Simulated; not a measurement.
## What DFT gives for Cs$_{2}$ThCl$_{6}$

```
Th Cl Cs
1.0
     7.66082    0.00000    0.00000
    -3.83041    6.63447    0.00000
     0.00000    0.00000    6.07513
Th Cl Cs
1 6 2
Cartesian
  0.0000 0.0000 0.0000
  -1.7850 5.4535 1.5552
  0.0000 2.3619 1.5552
  1.7850 5.4535 1.5552
  5.6154 1.1809 4.5199
  2.0454 1.1809 4.5199
  3.8304 4.2726 4.5199
  -0.0004 4.4232 4.5563
  3.8308 2.2113 1.5188
```

Single point with PBE, no spin polarisation. Cutoff 420 eV, PAW datasets, 4×4×4 Γ-centred k mesh, fermi-dirac filling (width 0.1 eV).

Q: Which orbitals make up the band edges?

A: Within 0.7 eV of the edges, the states project mainly on Cl p (95 %) below the gap and on Th f (94 %) above it.

Q: What is the band gap?

A: The gap is 3.73 eV, indirect (the least direct gap found is 3.74 eV).

Q: What do density and ELF say about some of the short contacts?

A: Th–Cl at 2.83 Å: least valence density 0.34 e/Å³ and ELF 0.27 there. Cs–Cl at 3.64 Å: least valence density 0.05 e/Å³ and ELF 0.03 there, a closed-shell (ionic or weak) contact. Both are smooth PAW fields, read partly inside the augmentation spheres.

Q: How is the charge shared?

A: Bader charges in e: Cs +0.88, Th +2.52, Cl -0.71. In the mean Th gives up most and Cl takes most.

Q: What does the stress say?

A: The pressure is -2.2 GPa (compression positive), so with the atoms held at these fractions the cell would first shrink; the forces are large, so a full relaxation may end otherwise.

Origin: a database entry at a rescaled volume. Caveats: no spin-orbit coupling, which can shift this gap by tenths of an eV.

Cost: the run behind this (9 atoms in its input) took 93 s (wall time) on one thread (processor not recorded). The program was a development build.
